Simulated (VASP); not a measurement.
# TiO2 (P3_121) in VASP: notebook

Runs on TiO2. Level: PBEsol. Tasks: single point.

Program: VASP 6.6.1. These are calculated values, not measurements. Logs are shortened: lines on timing, memory, paths and dates and some standing lists are left out, and cuts for length are marked.

## Step 1: Starting point

It takes space group P3_121 (No. 152, trigonal). Conventional cell: a = 5.582 Å, b = 5.582 Å, c = 6.082 Å, α = 90.00°, β = 90.00°, γ = 120.00°. Ti (site symmetry 2) is surrounded by 4 O at 1.81 to 1.82 Å. O (site symmetry 1) is surrounded by 2 Ti at 1.81 to 1.82 Å.

Measurements of this composition are mostly on another form, of space group No. 141.

## Step 2: Single point, PBEsol

Input file INCAR:

```
ADDGRID = F ; ALGO = Normal
EDIFF = 1E-7 ; ENCUT = 340
GGA = PS ; ISIF = 2
ISMEAR = 0 ; LASPH = T
LCHARG = F ; LREAL = F
LWAVE = F ; NELM = 100
PREC = Accurate ; SIGMA = 0.05
```

Input file KPOINTS:

```
k-points
0
Gamma
  5 5 4
```

Input file POSCAR:

```
TiO2
1.0
    5.5822227355      0.0000000000      0.0000000000
   -2.7911113678      4.8343466985      0.0000000000
    0.0000000000      0.0000000000      6.0824678800
Ti O
3 6
Direct
    0.4669367500      0.0000000000      0.3333333333
    0.0000000000      0.4669367500      0.6666666667
    0.5330632500      0.5330632500      0.0000000000
    0.5810657200      0.8514331800      0.1206639333
    0.7296325400      0.1485668200      0.5460027333
    0.2703674600      0.4189342800      0.7873306000
    0.8514331800      0.5810657200      0.8793360667
    0.1485668200      0.7296325400      0.4539972667
    0.4189342800      0.2703674600      0.2126694000
```

Potentials or basis: VASP PAW PBE potentials, release 64 (Ti_sv, O).

Started as:

```bash
> cat potpaw_PBE.64/Ti_sv/POTCAR potpaw_PBE.64/O/POTCAR > POTCAR
> mpirun -np 1 vasp_std > vasp.out
```

OUTCAR:

```text
EDIFF = 1E-7
   ENCUT = 340
   GGA = PS
   ISIF = 2
   ISMEAR = 0
   LASPH = T
   LREAL = F
   NELM = 100
   PREC = Accurate

 Found     17 irreducible k-points:

 Following reciprocal coordinates:
            Coordinates               Weight
  0.000000  0.000000  0.000000      1.000000
  0.200000  0.000000  0.000000      6.000000
  0.400000  0.000000  0.000000      6.000000
  0.200000  0.200000  0.000000      6.000000
  0.400000  0.200000  0.000000      6.000000
  0.000000  0.000000  0.250000      2.000000
   k-points           NKPTS =     17   k-points in BZ     NKDIM =     17   number of bands    NBANDS=     43
   number of dos      NEDOS =    301   number of ions     NIONS =      9
   total plane-waves  NPLWV =  51840
   dimension x,y,z NGX =    36 NGY =   36 NGZ =   40
   dimension x,y,z NGXF=    72 NGYF=   72 NGZF=   80
   ions per type =               3   6
   NGX,Y,Z   is equivalent  to a cutoff of  10.72, 10.72, 10.93 a.u.
   NGXF,Y,Z  is equivalent  to a cutoff of  21.44, 21.44, 21.87 a.u.
 SYSTEM =  unknown system
   PREC   = accura    normal or accurate (medium, high low for compatibility)
   ISTART =      0    job   : 0-new  1-cont  2-samecut
   ICHARG =      2    charge: 1-file 2-atom 10-const
   ISPIN  =      1    spin polarized calculation?
   LNONCOLLINEAR =      F non collinear calculations
   LSORBIT =      F    spin-orbit coupling
   LASPH  =      T    aspherical Exc in radial PAW
   ENCUT  =  340.0 eV  24.99 Ry    5.00 a.u.   8.39  8.39  9.14*2*pi/ulx,y,z
   NELM   =    100;   NELMIN=  2; NELMDL= -5     # of ELM steps
   EDIFF  = 0.1E-06   stopping-criterion for ELM
   LREAL  =      F    real-space projection
   EDIFFG = 0.1E-05   stopping-criterion for IOM
   NSW    =      0    number of steps for IOM
   IBRION =     -1    ionic relax: 0-MD 1-quasi-New 2-CG
   NFREE  =      0    steps in history (QN), initial steepest desc. (CG)
   ISIF   =      2    stress and relaxation
   ISYM   =      2    0-nonsym 1-usesym 2-fastsym
   POTIM  = 0.5000    time-step for ionic-motion
   TEBEG  =    0.0;   TEEND  =   0.0 temperature during run
   PSTRESS=    0.0 pullay stress
   NELECT =      72.0000    total number of electrons
   NUPDOWN=      -1.0000    fix difference up-down
   EMIN   =  10.00;   EMAX   =-10.00  energy-range for DOS
   EFERMI =   0.00;   METHOD = LEGACY
   ISMEAR =     0;   SIGMA  =   0.05  broadening in eV -4-tet -1-fermi 0-gaus
   EFERMI_NEDOS =   21; number of points for ismear=-14 and -15
   IALGO  =     38    algorithm
   IMIX   =      4    mixing-type and parameters
     AMIX     =   0.40;   BMIX     =  1.00
     AMIX_MAG =   1.60;   BMIX_MAG =  1.00
  volume/ion in A,a.u.               =      18.24       123.08
  Fermi-wavevector in a.u.,A,eV,Ry     =   1.243877  2.350587 21.051339  1.547230
  Thomas-Fermi vector in A             =   2.378168
   LORBIT       =      0    0 simple, 1 ext, 2 COOP (PROOUT), +10 PAW based schemes
   GGA     = PS    functional components
   LHFCALC =     F    Hartree Fock is set to
   AEXX    =    0.0000 exact exchange contribution
   IVDW    =     0    specifies the selected vdW correction
   LEPSILON=     F    determine dielectric tensor
   LRPA    =     F    only Hartree local field effects (RPA)
 non-spin polarized calculation
 Gauss-broadening in eV      SIGMA  =   0.05
  energy-cutoff  :      340.00
  volume of cell :      164.14
 maximum number of plane-waves:      2365
 NGX is ok and might be reduce to    36
   NGX = 17   NGY = 17   NGZ = 19

 number of electron      72.0000019 magnetization

 Free energy of the ion-electron system (eV)
  ---------------------------------------------------
  ext. energy  EPLUGINS =         0.00000000
  ---------------------------------------------------
  free energy    TOTEN  =       -83.46890795 eV

  energy without entropy =      -83.46890795  energy(sigma->0) =      -83.46890795

 E-fermi :  -0.9071     XC(G=0):  -8.1749

 val. band max:       -1.1238881757   @ k =   0.0000   0.0000   0.5000
 cond. band min:       2.4034545445   @ k =   0.0000   0.0000   0.5000
 fundamental gap:      3.5273427201
 Fermi energy:        -0.9071484024

 k-point     1 :       0.0000    0.0000    0.0000
  band No.  band energies     occupation
      1     -56.1569      2.00000
      2     -56.1444      2.00000
      3     -56.1444      2.00000
      4     -32.7389      2.00000
      5     -32.7101      2.00000
      6     -32.7100      2.00000
[... 35 lines left out ...]
     42       3.6220      0.00000
     43       4.1480      0.00000

 k-point     2 :       0.2000    0.0000    0.0000
  band No.  band energies     occupation
      1     -56.1559      2.00000
      2     -56.1452      2.00000
      3     -56.1442      2.00000
      4     -32.7370      2.00000
      5     -32.7158      2.00000
      6     -32.7142      2.00000
[... 35 lines left out ...]
     42       3.9111      0.00000
     43       4.3357      0.00000

 k-point     3 :       0.4000    0.0000    0.0000
  band No.  band energies     occupation
      1     -56.1531      2.00000
      2     -56.1475      2.00000
      3     -56.1441      2.00000
      4     -32.7334      2.00000
      5     -32.7235      2.00000
      6     -32.7192      2.00000
[... 35 lines left out ...]
     42       4.3104      0.00000
     43       4.3577      0.00000

 k-point     4 :       0.2000    0.2000    0.0000
  band No.  band energies     occupation
      1     -56.1538      2.00000
      2     -56.1469      2.00000
      3     -56.1439      2.00000
      4     -32.7341      2.00000
      5     -32.7208      2.00000
      6     -32.7202      2.00000
[... 35 lines left out ...]
     42       4.1451      0.00000
     43       4.3640      0.00000

 k-point     5 :       0.4000    0.2000    0.0000
  band No.  band energies     occupation
      1     -56.1516      2.00000
      2     -56.1490      2.00000
      3     -56.1440      2.00000
      4     -32.7321      2.00000
      5     -32.7249      2.00000
      6     -32.7229      2.00000
[... 35 lines left out ...]
     42       4.1479      0.00000
     43       4.3539      0.00000

 k-point     6 :       0.0000    0.0000    0.2500
  band No.  band energies     occupation
      1     -56.1559      2.00000
      2     -56.1485      2.00000
      3     -56.1413      2.00000
      4     -32.7344      2.00000
      5     -32.7155      2.00000
      6     -32.7139      2.00000
[... 35 lines left out ...]
     42       3.5989      0.00000
     43       4.0020      0.00000

 [... further k-points ...]

------------------------ aborting loop because EDIFF is reached ----------------------------------------

  FORCE on cell =-STRESS in cart. coord.  units (eV):
  Direction    XX          YY          ZZ          XY          YZ          ZX
  --------------------------------------------------------------------------------------
  -------------------------------------------------------------------------------------
  Total      -14.6975054    -14.6975054    -14.6252071      0.0000000     -0.0000000     -0.0000000
  in kB     -143.4595393   -143.4595393   -142.7538493      0.0000000     -0.0000000     -0.0000000
  external PRESSURE =    -143.2243093 kB  Pullay stress =       0.0000000 kB

 VOLUME and BASIS-vectors are now :
 -----------------------------------------------------------------------------
  energy-cutoff  :      340.00
  volume of cell :      164.14
      direct lattice vectors                 reciprocal lattice vectors
     5.582222736  0.000000000  0.000000000     0.179140111  0.103426591  0.000000000
    -2.791111368  4.834346699  0.000000000     0.000000000  0.206853183  0.000000000
     0.000000000  0.000000000  6.082467880     0.000000000  0.000000000  0.164406951

 POSITION                                       TOTAL-FORCE (eV/Angst)
 -----------------------------------------------------------------------------------
      2.60654      0.00000      2.02749         0.015757      0.000000     -0.000000
     -1.30327      2.25733      4.05498        -0.007878      0.013646      0.000000
      1.48784      2.57701      0.00000        -0.007878     -0.013646      0.000000
      0.86719      4.11612      0.73393        -0.041157     -0.061269      0.044158
      3.65830      0.71822      3.32104        -0.041157      0.061269     -0.044158
      0.33996      2.02527      4.78891        -0.032482      0.066277      0.044158
      3.13107      2.80907      5.34853        -0.032482     -0.066277     -0.044158
     -1.20715      3.52730      2.76142         0.073638     -0.005008      0.044158
      1.58396      1.30705      1.29355         0.073638      0.005008     -0.044158
 -----------------------------------------------------------------------------------
    total drift:                               -0.000069     -0.000121     -0.000000

  FREE ENERGIE OF THE ION-ELECTRON SYSTEM (eV)
  ---------------------------------------------------
  free  energy   TOTEN  =       -83.4689079545 eV

  energy  without entropy=      -83.4689079545  energy(sigma->0) =      -83.46890795
```

It took 37 s on 1 thread of Intel Xeon 6975P-C (Granite Rapids), shared host; peak memory 0.23 GiB.

The run converged, but a check on its numbers failed (symmetry, net force, bounds or a known fault of this set-up), so they aren't taken as properties of the crystal.

Caveat: the cutoff lies under the usual one of these potentials, so the numbers hold a large basis-set error; the PAW data sets were made with another functional, which shifts forces and pressure a little; an odd mesh through Γ misses points on the zone boundary, where band edges often lie.

## Step 3: Single point, PBEsol

INCAR: that of step 2 with these lines changed.

```diff
@@ -1,3 +1,3 @@
 ADDGRID = F ; ALGO = Normal
-EDIFF = 1E-7 ; ENCUT = 340
+EDIFF = 1E-7 ; ENCUT = 280
 GGA = PS ; ISIF = 2
```

Input file KPOINTS:

```
k-points
0
Gamma
  6 6 5
```

POSCAR is that of step 2.

Potentials or basis: VASP PAW PBE potentials, release 64 (Ti_sv, O).

Started as:

```bash
> cat potpaw_PBE.64/Ti_sv/POTCAR potpaw_PBE.64/O/POTCAR > POTCAR
> mpirun -np 1 vasp_std > vasp.out
```

It took 47 s on 1 thread of Intel Xeon 6975P-C (Granite Rapids), shared host; peak memory 0.2 GiB.

The run converged, but a check on its numbers failed (symmetry, net force, bounds or a known fault of this set-up), so they aren't taken as properties of the crystal.

Caveat: the cutoff lies under the usual one of these potentials, so the numbers hold a large basis-set error; the pressure on the cell as given is tens of GPa; the PAW data sets were made with another functional, which shifts forces and pressure a little; an odd mesh through Γ misses points on the zone boundary, where band edges often lie.

## Step 4: Single point, PBEsol

Input file INCAR:

```
ADDGRID = F ; ALGO = Normal
EDIFF = 1E-7 ; ENCUT = 460
GGA = PS ; ISIF = 2
ISMEAR = 0 ; LASPH = T
LCHARG = F ; LREAL = F
LWAVE = F ; NELM = 100
PREC = Accurate ; SIGMA = 0.5
```

Input file KPOINTS:

```
k-points
0
Gamma
  5 5 4
```

POSCAR is that of step 3.

Potentials or basis: VASP PAW PBE potentials, release 64 (Ti_sv, O).

Started as:

```bash
> cat potpaw_PBE.64/Ti_sv/POTCAR potpaw_PBE.64/O/POTCAR > POTCAR
> mpirun -np 1 vasp_std > vasp.out
```

OUTCAR:

```text
EDIFF = 1E-7
   ENCUT = 460
   GGA = PS
   ISIF = 2
   ISMEAR = 0
   LASPH = T
   LREAL = F
   NELM = 100
   PREC = Accurate

 Found     17 irreducible k-points:

 Following reciprocal coordinates:
            Coordinates               Weight
  0.000000  0.000000  0.000000      1.000000
  0.200000  0.000000  0.000000      6.000000
  0.400000  0.000000  0.000000      6.000000
  0.200000  0.200000  0.000000      6.000000
  0.400000  0.200000  0.000000      6.000000
  0.000000  0.000000  0.250000      2.000000
   k-points           NKPTS =     17   k-points in BZ     NKDIM =     17   number of bands    NBANDS=     43
   number of dos      NEDOS =    301   number of ions     NIONS =      9
   total plane-waves  NPLWV =  76800
   dimension x,y,z NGX =    40 NGY =   40 NGZ =   48
   dimension x,y,z NGXF=    80 NGYF=   80 NGZF=   96
   ions per type =               3   6
   NGX,Y,Z   is equivalent  to a cutoff of  11.91, 11.91, 13.12 a.u.
   NGXF,Y,Z  is equivalent  to a cutoff of  23.83, 23.83, 26.24 a.u.
 SYSTEM =  unknown system
   PREC   = accura    normal or accurate (medium, high low for compatibility)
   ISTART =      0    job   : 0-new  1-cont  2-samecut
[... 68 lines left out ...]
      3     -56.1500      2.00000
      4     -32.7231      2.00000
      5     -32.6941      2.00000
      6     -32.6941      2.00000
[... 265 lines left out ...]
     42       3.6071      0.00000
     43       4.0088      0.00000

 [... further k-points ...]

------------------------ aborting loop because EDIFF is reached ----------------------------------------

  FORCE on cell =-STRESS in cart. coord.  units (eV):
  Direction    XX          YY          ZZ          XY          YZ          ZX
  --------------------------------------------------------------------------------------
  -------------------------------------------------------------------------------------
  Total       -1.5973488     -1.5973488     -1.6591823      0.0000000      0.0000000     -0.0000000
  in kB      -15.5914159    -15.5914159    -16.1949614      0.0000000      0.0000000     -0.0000000
  external PRESSURE =     -15.7925978 kB  Pullay stress =       0.0000000 kB

 VOLUME and BASIS-vectors are now :
 -----------------------------------------------------------------------------
  energy-cutoff  :      460.00
  volume of cell :      164.14
      direct lattice vectors                 reciprocal lattice vectors
     5.582222736  0.000000000  0.000000000     0.179140111  0.103426591  0.000000000
    -2.791111368  4.834346699  0.000000000     0.000000000  0.206853183  0.000000000
     0.000000000  0.000000000  6.082467880     0.000000000  0.000000000  0.164406951

 POSITION                                       TOTAL-FORCE (eV/Angst)
 -----------------------------------------------------------------------------------
      2.60654      0.00000      2.02749         0.016603      0.000000      0.000000
     -1.30327      2.25733      4.05498        -0.008301      0.014378      0.000000
      1.48784      2.57701      0.00000        -0.008301     -0.014378      0.000000
      0.86719      4.11612      0.73393        -0.038169     -0.071794      0.056511
      3.65830      0.71822      3.32104        -0.038169      0.071794     -0.056511
      0.33996      2.02527      4.78891        -0.043091      0.068953      0.056511
      3.13107      2.80907      5.34853        -0.043091     -0.068953     -0.056511
     -1.20715      3.52730      2.76142         0.081260      0.002842      0.056511
      1.58396      1.30705      1.29355         0.081260     -0.002842     -0.056511
 -----------------------------------------------------------------------------------
    total drift:                               -0.000000     -0.000001      0.000000

  FREE ENERGIE OF THE ION-ELECTRON SYSTEM (eV)
  ---------------------------------------------------
  free  energy   TOTEN  =       -83.1734063237 eV

  energy  without entropy=      -83.1734060848  energy(sigma->0) =      -83.17340620
```

OSZICAR:

```text
N       E                     dE             d eps       ncg     rms          rms(c)
DAV:   1     0.986972063769E+03    0.98697E+03   -0.34911E+04  1502   0.164E+03
DAV:   2     0.467333884559E+02   -0.94024E+03   -0.91710E+03  1900   0.513E+02
DAV:   3    -0.933895595543E+02   -0.14012E+03   -0.13895E+03  1918   0.202E+02
DAV:   4    -0.105507582339E+03   -0.12118E+02   -0.12107E+02  2444   0.556E+01
DAV:   5    -0.106200480888E+03   -0.69290E+00   -0.69279E+00  2188   0.994E+00    0.431E+01
DAV:   6    -0.841222123840E+02    0.22078E+02   -0.19989E+02  2308   0.104E+02    0.183E+01
DAV:   7    -0.833343589498E+02    0.78785E+00   -0.40781E+01  2150   0.382E+01    0.116E+01
DAV:   8    -0.833146347126E+02    0.19724E-01   -0.58771E+00  1970   0.189E+01    0.397E+00
DAV:   9    -0.831526694403E+02    0.16197E+00   -0.15200E+00  2110   0.905E+00    0.118E+00
DAV:  10    -0.831735014805E+02   -0.20832E-01   -0.11523E-01  1785   0.243E+00    0.375E-01
DAV:  11    -0.831724182010E+02    0.10833E-02   -0.87608E-03  1795   0.655E-01    0.109E-01
DAV:  12    -0.831734096692E+02   -0.99147E-03   -0.22635E-03  2201   0.234E-01    0.832E-02
DAV:  13    -0.831733919767E+02    0.17692E-04   -0.57846E-04  2052   0.187E-01    0.224E-02
DAV:  14    -0.831734067819E+02   -0.14805E-04   -0.93627E-05  2209   0.654E-02    0.888E-03
DAV:  15    -0.831734063101E+02    0.47173E-06   -0.32030E-06  1844   0.119E-02    0.404E-03
DAV:  16    -0.831734063237E+02   -0.13523E-07   -0.63975E-07  1804   0.507E-03
   1 F= -.83173406E+02 E0= -.83173406E+02  d E =-.238813E-06
```

Run time: 60 s. Hardware: 1 thread of Intel Xeon 6975P-C (Granite Rapids), shared host; peak memory 0.29 GiB.

These settings aren't checked as converged: the numbers below hold their error.

What came out:

* Free energy: -83.1734 eV
* Pressure: -1.6 GPa
* Largest force: 0.099 eV/Å
* Band gap on the k mesh: 3.51 eV, direct

Caveat: the cutoff is under 1.25 times the usual one of these potentials, so pressure, stress and relaxed cells hold a basis-set (Pulay) error; the PAW data sets were made with another functional, which shifts forces and pressure a little; an odd mesh through Γ misses points on the zone boundary, where band edges often lie.

## Step 5: Single point, PBEsol

INCAR: that of step 4 with these lines changed.

```diff
@@ -6,2 +6,2 @@
 LWAVE = F ; NELM = 100
-PREC = Accurate ; SIGMA = 0.5
+PREC = Accurate ; SIGMA = 0.1
```

KPOINTS is that of step 4.

POSCAR is that of step 4.

Started as:

```bash
> cat potpaw_PBE.64/Ti_sv/POTCAR potpaw_PBE.64/O/POTCAR > POTCAR
> mpirun -np 1 vasp_std > vasp.out
```

It took 60 s on 1 thread of Intel Xeon 6975P-C (Granite Rapids), shared host; peak memory 0.29 GiB.

The run converged, but some of its settings lie outside the range that counts as converged, so its numbers aren't taken as properties of the crystal.

What came out:

```
Free energy            : -83.1734 eV
Pressure               : -1.6 GPa
Largest force          : 0.099 eV/Å
Band gap on the k mesh : 3.51 eV, direct
```

Caveat: the cutoff is under 1.25 times the usual one of these potentials, so pressure, stress and relaxed cells hold a basis-set (Pulay) error; the PAW data sets were made with another functional, which shifts forces and pressure a little; an odd mesh through Γ misses points on the zone boundary, where band edges often lie.

## Step 6: Single point, PBEsol

INCAR: that of step 5 with these lines changed.

```diff
@@ -6,2 +6,2 @@
 LWAVE = F ; NELM = 100
-PREC = Accurate ; SIGMA = 0.1
+PREC = Low ; SIGMA = 0.05
```

KPOINTS is that of step 5.

POSCAR is that of step 5.

Potentials or basis: VASP PAW PBE potentials, release 64 (Ti_sv, O).

Started as:

```bash
> cat potpaw_PBE.64/Ti_sv/POTCAR potpaw_PBE.64/O/POTCAR > POTCAR
> mpirun -np 1 vasp_std > vasp.out
```

Run time: 36 s. Hardware: 1 thread of Intel Xeon 6975P-C (Granite Rapids), shared host; peak memory 0.18 GiB.

These settings aren't checked as converged: the numbers below hold their error.

What came out:

* Free energy: -83.1832 eV
* Pressure: -1.5 GPa
* Largest force: 0.082 eV/Å
* Band gap on the k mesh: 3.51 eV, direct

Caveat: the cutoff is under 1.25 times the usual one of these potentials, so pressure, stress and relaxed cells hold a basis-set (Pulay) error; the PAW data sets were made with another functional, which shifts forces and pressure a little; an odd mesh through Γ misses points on the zone boundary, where band edges often lie.

## Step 7: The reference run

An earlier run on the cell as given: functional PBE; potentials or basis VASP PAW PBE potentials, release 64 (Ti_sv, O); cutoff 520 eV; k mesh 6 × 6 × 5; occupations fermi-dirac, width 0.05 eV; no spin polarisation.

* Pressure: 1.9 GPa
* Largest force: 0.092 eV/Å
* Band gap on the k mesh: 3.61 eV, indirect (least direct gap 3.62 eV)
